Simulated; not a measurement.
# BaF₂: input, output and frames of a trajectory

Method: DFT PBE, scalar-relativistic, plane waves, PAW. Settings: plane waves to 420 eV, k-mesh 2×2×2 (shifted by 0.5, 0.5, 0.5 steps), Fermi–Dirac smearing 0.02 eV. The mesh is coarse. No spin polarisation.

18 atoms, starting at 1.00 times the perfect crystal's volume (space group Fm-3m, the cell as given, not relaxed at this level); Nosé–Hoover thermostat at 200 K, fixed cell; 35 steps of 4 fs. The run is short and not equilibrated. The time step is on the long side.

The run converged.

Time: 110 s on 4 threads of Arm Neoverse V1 (shared host), peak memory 0.92 GiB.

Command:
```bash
dft run input.yaml --threads 4 --pin off --max-ram 5120MiB --backend cpu --events-out ev --progress --plain --runs-dir out
```

Input:
```yaml
crystal:
  lattice:
    - [-6.2001, -3.10005, -3.10005]
    - [-3.10005, -6.2001, 3.10005]
    - [-6.2001, 3.10005, 3.10005]
  atoms:
    - { symbol: Ba, position: [0.6666666667, 0.6666666667, 0.0] }
    - { symbol: Ba, position: [0.3333333333, 0.3333333333, 0.0] }
    - { symbol: Ba, position: [0.0, 0.0, 0.0] }
    - { symbol: Ba, position: [0.8333333333, 0.3333333333, 0.5] }
    - { symbol: Ba, position: [0.5, 1.0, 0.5] }
    - { symbol: Ba, position: [0.1666666667, 0.6666666667, 0.5] }
    - { symbol: F, position: [0.2916666667, 0.6666666667, 0.125] }
    - { symbol: F, position: [0.9583333333, 0.3333333333, 0.125] }
    - { symbol: F, position: [0.625, 0.0, 0.125] }
    - { symbol: F, position: [0.4583333333, 0.3333333333, 0.625] }
    - { symbol: F, position: [0.125, 1.0, 0.625] }
    - { symbol: F, position: [0.7916666667, 0.6666666667, 0.625] }
    - { symbol: F, position: [0.5416666667, 0.6666666667, 0.375] }
    - { symbol: F, position: [0.2083333333, 0.3333333333, 0.375] }
    - { symbol: F, position: [0.875, 0.0, 0.375] }
    - { symbol: F, position: [0.7083333333, 0.3333333333, 0.875] }
    - { symbol: F, position: [0.375, 0.0, 0.875] }
    - { symbol: F, position: [0.0416666667, 0.6666666667, 0.875] }
basis:
  ecutwfc: 420
kpoints:
  mp_grid: { grid: [2, 2, 2], shift: [0.5, 0.5, 0.5] }
hamiltonian:
  xc: pbe
scf:
  occupations: { method: fermi_dirac, width: 0.02 }
  lower_state_search: "off"
  convergence: { dr2_threshold: 1.0e-07 }
output:
  forces: true
  stress: true
md:
  timestep: 4.0
  n_steps: 35
  ensemble: nvt_nose_hoover
  temperature: 200.0
  initial_velocities: maxwell_boltzmann
  seed: 93979
```

Output (its end):
```
...
SCF converged after 7 iterations
Free energy (F): -45434.208764 eV
Harris-Foulkes:  -45434.208764 eV  (|F-HF|=2.79e-9)
Internal energy: -45434.208764 eV  (E = F + TS)
E sigma→0 (E₀):  -45434.208764 eV
Fermi energy:    6.828857 eV
--- Per-component energies (eV) ---
  E_band       = -609.226755
  E_kinetic    = 3503.520737
  E_local      = -9314.623557  (includes V_loc(G=0)·N_el)
  E_nonlocal   = 1221.359297
  E_hartree    = 3522.907253
  E_xc         = -1980.884564
  E_vxc        = -2059.608285  (∫ρ·V_xc dr)
  E_paw        = -33759.702621  (= ΣΔE_a)
  E_vpaw       = -1005.710298  (= ΣTr[D̂ρ^β])
  E_aug_tail   = 0.024764  (compensation charges beyond the density's cutoff)
  E_ewald      = -8626.810073
  E_smearing   = -0.000000  (= −TS)
  E_closure    = -0.000000  (closes the sum)
  Σ components = -45434.208764   (vs F -45434.208764, Δ=0.00e0)
--- Forces (eV/Å), atoms counted from 1 ---
  atom   1  Ba     0.01148244    -0.17403470    -0.10419526
  atom   2  Ba    -0.12672769    -0.30306788     0.14780302
  atom   3  Ba    -0.25787428    -0.06707621     0.00983462
  atom   4  Ba    -0.04878808     0.02027801    -0.09599592
  atom   5  Ba     0.12337071    -0.55373651    -0.33048877
  atom   6  Ba    -0.18396705    -0.05720327     0.10664389
  atom   7  F      0.13454982     0.02694423    -0.13696910
  atom   8  F     -0.19259814     0.05339065     0.23452505
  atom   9  F      0.05069489     0.27933771    -0.35151481
  atom  10  F      0.17063093     0.10817483    -0.05268653
  atom  11  F      0.10696110    -0.02250865     0.20918149
  atom  12  F     -0.12716440     0.26163504     0.20404870
  atom  13  F      0.05644141    -0.05156361     0.02150729
  atom  14  F     -0.00822173     0.29501707     0.09213049
  atom  15  F     -0.02939463    -0.15062013     0.16197509
  atom  16  F      0.05374726    -0.01868199     0.04537757
  atom  17  F      0.12892756     0.31369879    -0.33692438
  atom  18  F      0.13793195     0.04002161     0.17574107
  max |Σ_I F_I| component: 6.50e-6 eV/Å
--- Stress (GPa, compression-positive) ---
        1.523891       0.016079       0.091118
        0.016079       1.467633      -0.043047
        0.091118      -0.043047       1.504442
  P = ⅓ Tr σ = 1.4987 GPa (14.987 kbar)
--- MD trajectory: 35 steps, t = 0.0 → 140.0 fs ---
  final state: T = 162.9 K   F+E_penalty+E_count = -45434.20876425 eV   E_kin = 0.357981 eV
  conserved energy: peak-to-peak 1.979e-3 eV (1.100e-4 eV/atom) over 140.0 fs
```

Frames along the run (Å, eV/Å; dE is the potential energy from the first frame):

```xyz
18
Lattice="-6.200 -3.100 -3.100 -3.100 -6.200 3.100 -6.200 3.100 3.100" Properties=species:S:1:pos:R:3:forces:R:3 pbc="T T T" time_fs=0.00 dE_eV=0.0000 T_K=200
Ba   -6.200   -6.200    0.000    0.000    0.000    0.000
Ba   -3.100   -3.100    0.000    0.000    0.000    0.000
Ba    0.000    0.000    0.000    0.000    0.000    0.000
Ba   -9.300   -3.100    0.000    0.000    0.000    0.000
Ba   -9.300   -6.200    3.100    0.000    0.000    0.000
Ba   -6.200   -3.100    3.100    0.000    0.000    0.000
F    -4.650   -4.650    1.550    0.000    0.000    0.000
F    -7.750   -4.650   -1.550    0.000    0.000    0.000
F    -4.650   -1.550   -1.550    0.000    0.000    0.000
F    -7.750   -1.550    1.550    0.000    0.000    0.000
F    -7.750   -4.650    4.650    0.000    0.000    0.000
F   -10.850   -4.650    1.550    0.000    0.000    0.000
F    -7.750   -4.650    1.550    0.000    0.000    0.000
F    -4.650   -1.550    1.550    0.000    0.000    0.000
F    -7.750   -1.550   -1.550    0.000    0.000    0.000
F   -10.850   -1.550    1.550    0.000    0.000    0.000
F    -7.750    1.550    1.550    0.000    0.000    0.000
F    -7.750   -1.550    4.650    0.000    0.000    0.000
18
Lattice="-6.200 -3.100 -3.100 -3.100 -6.200 3.100 -6.200 3.100 3.100" Properties=species:S:1:pos:R:3:forces:R:3 pbc="T T T" time_fs=12.00 dE_eV=0.0738 T_K=167
Ba   -6.222   -6.226    0.017    0.142    0.184   -0.115
Ba   -3.105   -3.103   -0.002    0.079    0.050   -0.009
Ba    0.022    0.017    0.001   -0.079   -0.102   -0.046
Ba   -9.289   -3.099   -0.025   -0.113    0.019    0.173
Ba   -9.308   -6.206    3.117    0.006    0.092   -0.013
Ba   -6.207   -3.105    3.085    0.075    0.063    0.090
F    -4.617   -4.592    1.527   -0.148   -0.223    0.064
F    -7.767   -4.631   -1.579    0.060   -0.075    0.167
F    -4.646   -1.583   -1.530    0.009    0.204   -0.095
F    -7.684   -1.505    1.570   -0.229   -0.155   -0.089
F    -7.721   -4.644    4.686   -0.044   -0.006   -0.111
F   -10.904   -4.626    1.553    0.128   -0.048    0.046
F    -7.762   -4.632    1.583    0.001   -0.093   -0.119
F    -4.693   -1.534    1.551    0.167    0.008    0.011
F    -7.748   -1.591   -1.537    0.037    0.152   -0.036
F   -10.848   -1.503    1.535   -0.004   -0.197    0.056
F    -7.713    1.535    1.593   -0.099    0.144   -0.175
F    -7.747   -1.538    4.603    0.012   -0.016    0.200
18
Lattice="-6.200 -3.100 -3.100 -3.100 -6.200 3.100 -6.200 3.100 3.100" Properties=species:S:1:pos:R:3:forces:R:3 pbc="T T T" time_fs=24.00 dE_eV=0.2249 T_K=99
Ba   -6.243   -6.250    0.033    0.251    0.329   -0.210
Ba   -3.108   -3.106   -0.005    0.165    0.109   -0.030
Ba    0.044    0.033    0.001   -0.166   -0.200   -0.081
Ba   -9.278   -3.098   -0.048   -0.217   -0.007    0.324
Ba   -9.316   -6.210    3.133    0.031    0.200   -0.071
Ba   -6.212   -3.109    3.071    0.144    0.116    0.175
F    -4.594   -4.549    1.509   -0.257   -0.378    0.149
F    -7.779   -4.617   -1.597    0.098   -0.125    0.255
F    -4.641   -1.601   -1.516    0.005    0.334   -0.142
F    -7.633   -1.470    1.584   -0.413   -0.270   -0.111
F    -7.695   -4.639    4.713   -0.083    0.010   -0.202
F   -10.949   -4.606    1.559    0.224   -0.101    0.061
F    -7.774   -4.621    1.607   -0.002   -0.148   -0.197
F    -4.723   -1.517    1.553    0.300   -0.011    0.018
F    -7.743   -1.621   -1.527    0.073    0.273   -0.076
F   -10.846   -1.470    1.524    0.009   -0.311    0.086
F    -7.683    1.530    1.623   -0.169    0.223   -0.279
F    -7.743   -1.527    4.569    0.007   -0.045    0.332
18
Lattice="-6.200 -3.100 -3.100 -3.100 -6.200 3.100 -6.200 3.100 3.100" Properties=species:S:1:pos:R:3:forces:R:3 pbc="T T T" time_fs=40.00 dE_eV=0.3305 T_K=53
Ba   -6.267   -6.277    0.051    0.389    0.516   -0.303
Ba   -3.111   -3.108   -0.009    0.204    0.135   -0.013
Ba    0.070    0.051    0.000   -0.278   -0.313   -0.079
Ba   -9.268   -3.097   -0.074   -0.284   -0.048    0.494
Ba   -9.326   -6.213    3.154    0.068    0.340   -0.193
Ba   -6.218   -3.113    3.056    0.202    0.144    0.257
F    -4.593   -4.535    1.503   -0.261   -0.392    0.179
F    -7.785   -4.613   -1.592    0.119   -0.152    0.215
F    -4.635   -1.588   -1.514   -0.018    0.290   -0.085
F    -7.614   -1.455    1.591   -0.507   -0.319   -0.085
F    -7.670   -4.630    4.727   -0.124    0.037   -0.260
F   -10.983   -4.591    1.573    0.288   -0.175    0.018
F    -7.791   -4.623    1.617    0.001   -0.138   -0.204
F    -4.730   -1.497    1.558    0.339   -0.075    0.005
F    -7.728   -1.630   -1.522    0.086    0.328   -0.106
F   -10.843   -1.460    1.520    0.031   -0.291    0.088
F    -7.662    1.548    1.633   -0.214    0.189   -0.262
F    -7.738   -1.517    4.562   -0.041   -0.076    0.332
18
Lattice="-6.200 -3.100 -3.100 -3.100 -6.200 3.100 -6.200 3.100 3.100" Properties=species:S:1:pos:R:3:forces:R:3 pbc="T T T" time_fs=52.00 dE_eV=0.2928 T_K=73
Ba   -6.280   -6.292    0.061    0.507    0.667   -0.364
Ba   -3.110   -3.108   -0.012    0.152    0.096    0.051
Ba    0.087    0.062   -0.001   -0.356   -0.374   -0.031
Ba   -9.263   -3.097   -0.088   -0.265   -0.047    0.579
Ba   -9.332   -6.211    3.168    0.077    0.400   -0.274
Ba   -6.219   -3.114    3.046    0.215    0.129    0.283
F    -4.614   -4.558    1.512   -0.157   -0.264    0.117
F    -7.779   -4.622   -1.569    0.115   -0.136    0.095
F    -4.631   -1.553   -1.519   -0.059    0.096    0.039
F    -7.641   -1.471    1.588   -0.417   -0.257   -0.070
F    -7.661   -4.620    4.716   -0.138    0.032   -0.237
F   -10.985   -4.594    1.586    0.280   -0.211   -0.043
F    -7.803   -4.637    1.608    0.009   -0.078   -0.140
F    -4.707   -1.487    1.561    0.238   -0.127   -0.029
F    -7.709   -1.610   -1.528    0.050    0.266   -0.091
F   -10.838   -1.477    1.524    0.037   -0.174    0.061
F    -7.664    1.579    1.617   -0.200    0.068   -0.146
F    -7.737   -1.516    4.585   -0.088   -0.084    0.201
18
Lattice="-6.200 -3.100 -3.100 -3.100 -6.200 3.100 -6.200 3.100 3.100" Properties=species:S:1:pos:R:3:forces:R:3 pbc="T T T" time_fs=64.00 dE_eV=0.2397 T_K=103
Ba   -6.289   -6.300    0.068    0.616    0.789   -0.423
Ba   -3.108   -3.107   -0.015    0.065    0.036    0.127
Ba    0.100    0.069   -0.003   -0.434   -0.410    0.047
Ba   -9.261   -3.097   -0.096   -0.203   -0.029    0.609
Ba   -9.339   -6.206    3.180    0.071    0.403   -0.333
Ba   -6.219   -3.114    3.040    0.211    0.092    0.275
F    -4.648   -4.600    1.531   -0.020   -0.080    0.034
F    -7.764   -4.642   -1.539    0.089   -0.081   -0.056
F    -4.632   -1.511   -1.522   -0.110   -0.151    0.174
F    -7.700   -1.505    1.580   -0.209   -0.128   -0.062
F    -7.661   -4.608    4.686   -0.133   -0.004   -0.156
F   -10.967   -4.612    1.596    0.214   -0.199   -0.101
F    -7.815   -4.656    1.588    0.020    0.005   -0.047
F    -4.666   -1.487    1.563    0.060   -0.164   -0.074
F    -7.686   -1.569   -1.540   -0.020    0.129   -0.054
F   -10.829   -1.508    1.532    0.024   -0.030    0.015
F    -7.680    1.615    1.591   -0.133   -0.102    0.020
F    -7.743   -1.521    4.623   -0.108   -0.077    0.006
18
Lattice="-6.200 -3.100 -3.100 -3.100 -6.200 3.100 -6.200 3.100 3.100" Properties=species:S:1:pos:R:3:forces:R:3 pbc="T T T" time_fs=76.00 dE_eV=0.2428 T_K=111
Ba   -6.292   -6.301    0.071    0.649    0.809   -0.448
Ba   -3.105   -3.105   -0.016   -0.016   -0.015    0.176
Ba    0.110    0.072   -0.004   -0.515   -0.423    0.144
Ba   -9.261   -3.098   -0.099   -0.136   -0.032    0.568
Ba   -9.345   -6.195    3.188    0.065    0.349   -0.382
Ba   -6.216   -3.113    3.036    0.199    0.049    0.235
F    -4.684   -4.651    1.553    0.094    0.093   -0.029
F    -7.742   -4.669   -1.512    0.042    0.009   -0.189
F    -4.641   -1.477   -1.512   -0.117   -0.336    0.230
F    -7.777   -1.551    1.567    0.060    0.027   -0.032
F    -7.672   -4.596    4.645   -0.107   -0.056   -0.032
F   -10.932   -4.646    1.599    0.094   -0.116   -0.135
F    -7.826   -4.676    1.563    0.038    0.084    0.038
F    -4.618   -1.498    1.560   -0.129   -0.167   -0.096
F    -7.663   -1.517   -1.556   -0.105   -0.046   -0.013
F   -10.819   -1.543    1.542   -0.015    0.087   -0.035
F    -7.707    1.644    1.565   -0.030   -0.270    0.183
F    -7.756   -1.532    4.663   -0.072   -0.046   -0.183
18
Lattice="-6.200 -3.100 -3.100 -3.100 -6.200 3.100 -6.200 3.100 3.100" Properties=species:S:1:pos:R:3:forces:R:3 pbc="T T T" time_fs=88.00 dE_eV=0.2960 T_K=96
Ba   -6.289   -6.293    0.069    0.570    0.686   -0.398
Ba   -3.102   -3.104   -0.016   -0.071   -0.054    0.188
Ba    0.115    0.070   -0.004   -0.582   -0.416    0.238
Ba   -9.263   -3.099   -0.095   -0.103   -0.081    0.449
Ba   -9.350   -6.181    3.193    0.072    0.232   -0.421
Ba   -6.211   -3.111    3.034    0.179    0.012    0.178
F    -4.715   -4.697    1.574    0.163    0.208   -0.067
F    -7.717   -4.695   -1.498   -0.015    0.111   -0.269
F    -4.658   -1.467   -1.486   -0.043   -0.381    0.147
F    -7.852   -1.596    1.552    0.323    0.172    0.029
F    -7.691   -4.588    4.599   -0.061   -0.099    0.110
F   -10.888   -4.689    1.592   -0.054    0.037   -0.139
F    -7.835   -4.690    1.540    0.067    0.131    0.086
F    -4.578   -1.522    1.549   -0.271   -0.120   -0.064
F    -7.648   -1.467   -1.574   -0.180   -0.220    0.021
F   -10.810   -1.573    1.549   -0.074    0.143   -0.071
F    -7.738    1.656    1.551    0.060   -0.373    0.281
F    -7.775   -1.547    4.691    0.021    0.013   -0.297
18
Lattice="-6.200 -3.100 -3.100 -3.100 -6.200 3.100 -6.200 3.100 3.100" Properties=species:S:1:pos:R:3:forces:R:3 pbc="T T T" time_fs=100.00 dE_eV=0.3461 T_K=80
Ba   -6.279   -6.278    0.063    0.426    0.466   -0.286
Ba   -3.100   -3.103   -0.014   -0.097   -0.097    0.170
Ba    0.114    0.065   -0.002   -0.607   -0.382    0.296
Ba   -9.265   -3.100   -0.087   -0.109   -0.155    0.274
Ba   -9.355   -6.164    3.194    0.091    0.052   -0.438
Ba   -6.205   -3.109    3.034    0.139   -0.013    0.122
F    -4.736   -4.730    1.591    0.189    0.241   -0.099
F    -7.691   -4.715   -1.502   -0.067    0.188   -0.264
F    -4.679   -1.484   -1.447    0.064   -0.296   -0.035
F    -7.907   -1.631    1.538    0.513    0.274    0.090
F    -7.716   -4.586    4.560    0.000   -0.111    0.235
F   -10.847   -4.731    1.575   -0.186    0.222   -0.116
F    -7.839   -4.696    1.522    0.102    0.128    0.086
F    -4.556   -1.556    1.534   -0.336   -0.018    0.026
F    -7.645   -1.430   -1.592   -0.223   -0.355    0.057
F   -10.806   -1.594    1.552   -0.128    0.135   -0.085
F    -7.765    1.640    1.557    0.096   -0.355    0.266
F    -7.794   -1.561    4.699    0.133    0.076   -0.298
18
Lattice="-6.200 -3.100 -3.100 -3.100 -6.200 3.100 -6.200 3.100 3.100" Properties=species:S:1:pos:R:3:forces:R:3 pbc="T T T" time_fs=116.00 dE_eV=0.3330 T_K=95
Ba   -6.259   -6.250    0.050    0.242    0.162   -0.147
Ba   -3.098   -3.104   -0.008   -0.105   -0.192    0.146
Ba    0.103    0.051    0.006   -0.534   -0.277    0.264
Ba   -9.271   -3.105   -0.072   -0.118   -0.183    0.061
Ba   -9.360   -6.140    3.188    0.111   -0.244   -0.428
Ba   -6.193   -3.107    3.036    0.033   -0.028    0.074
F    -4.742   -4.749    1.603    0.181    0.167   -0.144
F    -7.663   -4.721   -1.538   -0.111    0.212   -0.117
F    -4.701   -1.539   -1.401    0.123   -0.065   -0.276
F    -7.924   -1.648    1.529    0.551    0.295    0.085
F    -7.749   -4.596    4.532    0.080   -0.083    0.325
F   -10.812   -4.763    1.538   -0.259    0.396   -0.032
F    -7.832   -4.690    1.507    0.126    0.060    0.043
F    -4.564   -1.603    1.517   -0.302    0.159    0.157
F    -7.667   -1.421   -1.609   -0.198   -0.407    0.121
F   -10.815   -1.608    1.547   -0.131    0.061   -0.064
F    -7.793    1.580    1.594    0.091   -0.133    0.065
F    -7.803   -1.573    4.678    0.219    0.100   -0.134
18
Lattice="-6.200 -3.100 -3.100 -3.100 -6.200 3.100 -6.200 3.100 3.100" Properties=species:S:1:pos:R:3:forces:R:3 pbc="T T T" time_fs=128.00 dE_eV=0.2720 T_K=130
Ba   -6.240   -6.226    0.038    0.124   -0.020   -0.105
Ba   -3.098   -3.106   -0.002   -0.117   -0.273    0.152
Ba    0.088    0.036    0.016   -0.411   -0.171    0.157
Ba   -9.276   -3.111   -0.059   -0.091   -0.106   -0.037
Ba   -9.363   -6.123    3.178    0.114   -0.437   -0.396
Ba   -6.183   -3.106    3.039   -0.077   -0.037    0.072
F    -4.732   -4.748    1.600    0.161    0.081   -0.161
F    -7.651   -4.707   -1.577   -0.143    0.160    0.062
F    -4.708   -1.590   -1.386    0.091    0.129   -0.368
F    -7.890   -1.636    1.529    0.406    0.220    0.013
F    -7.769   -4.611    4.538    0.112   -0.051    0.306
F   -10.806   -4.755    1.505   -0.216    0.391    0.079
F    -7.817   -4.679    1.499    0.106   -0.006    0.017
F    -4.596   -1.628    1.515   -0.187    0.261    0.175
F    -7.701   -1.448   -1.612   -0.126   -0.324    0.165
F   -10.833   -1.614    1.537   -0.058    0.003   -0.018
F    -7.807    1.520    1.630    0.105    0.107   -0.155
F    -7.792   -1.573    4.649    0.207    0.073    0.041
18
Lattice="-6.200 -3.100 -3.100 -3.100 -6.200 3.100 -6.200 3.100 3.100" Properties=species:S:1:pos:R:3:forces:R:3 pbc="T T T" time_fs=140.00 dE_eV=0.2176 T_K=163
Ba   -6.220   -6.201    0.025    0.011   -0.174   -0.104
Ba   -3.100   -3.112    0.006   -0.127   -0.303    0.148
Ba    0.068    0.020    0.027   -0.258   -0.067    0.010
Ba   -9.283   -3.119   -0.047   -0.049    0.020   -0.096
Ba   -9.364   -6.111    3.164    0.123   -0.554   -0.330
Ba   -6.174   -3.104    3.042   -0.184   -0.057    0.107
F    -4.709   -4.742    1.585    0.135    0.027   -0.137
F    -7.648   -4.681   -1.612   -0.193    0.053    0.235
F    -4.709   -1.633   -1.397    0.051    0.279   -0.352
F    -7.826   -1.607    1.530    0.171    0.108   -0.053
F    -7.782   -4.631    4.566    0.107   -0.023    0.209
F   -10.815   -4.719    1.478   -0.127    0.262    0.204
F    -7.793   -4.669    1.492    0.056   -0.052    0.022
F    -4.643   -1.635    1.527   -0.008    0.295    0.092
F    -7.745   -1.500   -1.604   -0.029   -0.151    0.162
F   -10.856   -1.619    1.525    0.054   -0.019    0.045
F    -7.813    1.466    1.656    0.129    0.314   -0.337
F    -7.766   -1.568    4.621    0.138    0.040    0.176
```